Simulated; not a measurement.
Input of a run:

input.yaml

```yaml
crystal:
  lattice:
    - [0.0, 3.321058, 3.321058]
    - [3.321058, 0.0, 3.321058]
    - [3.321058, 3.321058, 0.0]
  atoms:
    - { symbol: In, position: [0.5, 0.5, 0.5] }
    - { symbol: Ti, position: [0.25, 0.25, 0.25] }
    - { symbol: Ti, position: [0.0, 0.0, 0.0] }
    - { symbol: Ti, position: [0.75, 0.75, 0.75] }
hamiltonian:
  xc: pbesol
  pseudopotentials: { kind: paw, source: dft }
kpoints:
  mp_grid: { grid: [7, 7, 7] }
scf:
  occupations: { method: fermi_dirac, width: 0.05 }
output:
  forces: true
  stress: true
  eigenvalues: true
```

Potentials or basis: built-in PAW earlier set.

Run with:

```sh
$ dft run input.yaml --threads 2 --pin off --max-ram 5632MiB --backend cpu --events-out ev --progress --plain --runs-dir out
```

(1) Estimate the pressure.

(2) Estimate the band gap on the k mesh.

Results:

(1) -5.3 GPa.

(2) none (metal or under the smearing width).

Caveat: the PAW data sets come from PBE, with cores solved anew for the run's functional, which leaves a small shift of forces and pressure.

Time and hardware: the PBEsol single point behind this (4 atoms in its input) took 3 s of wall time on 2 threads of AMD EPYC 7R13 (Zen 3), with a peak memory of 0.49 GiB. The host was shared, so the time is rough. The program was a development build.
